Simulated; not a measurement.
## A series in space group Fm-3m

All 4 crystals share space group Fm-3m (No. 225) and the same kinds of sites, 2 atoms in the primitive cell. They are database entries and needn't be the stable phases. The set is a selection: crystals with no linear-response run were left out. Cells are relaxed by PAW under the functional.

Quantity: dielectric response and Born charges by linear response (direction means). Level: PBEsol, PAW on the program's default frozen-core files (fitted under PBE), scalar-relativistic.

| crystal | cell (conventional) | k mesh | smearing (eV) | ε∞ | largest |Z*| (e) | ε₀ |
| --- | --- | --- | --- | --- | --- | --- |
| CsH | a = 6.250 Å | 6×6×6 | none | ? | ? | ? |
| NaF | a = 4.630 Å | 8×8×8 | none | 1.89 | 1.01 | 5.3 |
| RbH | a = 5.924 Å | 6×6×6 | none | 2.96 | 1.03 | 8.4 |
| RbCl | a = 6.548 Å | 6×6×6 | none | 2.39 | 1.17 | 5.4 |

Q: What did the calculation give for CsH?

A: ε∞ = 3.30, largest |Z*| = 1.13 e, ε₀ = 9.7.

Caveats: frozen-core PAW files fitted under PBE, their cores solved anew for the functional of the run; zone-boundary modes aren't tested; semilocal gaps are low, so ε∞ comes out large.

Cost: 4 timed runs behind this (PBEsol phonon) took 9.7 to 19 s of wall time each, on one thread of various Arm Neoverse and Intel Xeon processors. Launch command: `dft run input.yaml --threads 1 --pin off --max-ram 3072MiB --backend cpu --events-out ev --progress --plain --runs-dir out`. The hosts were shared, and the program was a development build.
